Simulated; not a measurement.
## Structures of NaAu2: which is lowest?

Plane-wave DFT with scalar-relativistic PAW potentials, cutoff 420 eV, Γ-centred meshes chosen by cell and gap, Gaussian smearing with energies taken to zero width. Every cell was relaxed (cell and atoms) in a run of its own, within the symmetry of its start. Functional: PBEsol.

Relaxed structures (starts from databases or built by putting these elements on another compound's sites):
A. Fd-3m, 6 atoms in the computed cell, a = 7.801 Å; sites (symmetry × multiplicity) Na -43m × 8, Au .-3m × 16; start: database
B. P6/mmm, 3 atoms in the computed cell, a = 4.816 Å, c = 2.778 Å; sites (symmetry × multiplicity) Na 6/mmm × 1, Au -6m2 × 2; start: built

**Question.** Rank them by energy. Could pressure change the order?

**Answer.**
```csv
structure,group,E − E(lowest) (meV/atom),V (Å³/atom),gap on mesh (eV)
A,Fd-3m,0.0,19.78,0.00
B,P6/mmm,140,18.60,0.00
```

A is lowest, 140 meV/atom under B. B is denser by 1.19 Å³/atom, so pressure favours it: ΔE/ΔV, with ΔE in eV and 1 eV/Å³ = 160.2 GPa, gives about 19 GPa for equal enthalpy if both cells were rigid; at such pressures compression changes ΔV much, so this is a scale only. Other structures may lie lower than all of these, and vibrations aren't counted.

Spin-orbit coupling is left out, which matters for the bands of heavy elements.

Time and hardware: of two timed runs behind this (PBEsol cell relaxation; inputs of 3 to 6 atoms), the shorter took 9.8 s of wall time and the longer 72 s, on 1 to 2 threads of Arm Neoverse V1 or Intel Xeon 6975P-C (Granite Rapids). The hosts were shared with other jobs. The program was a development build.
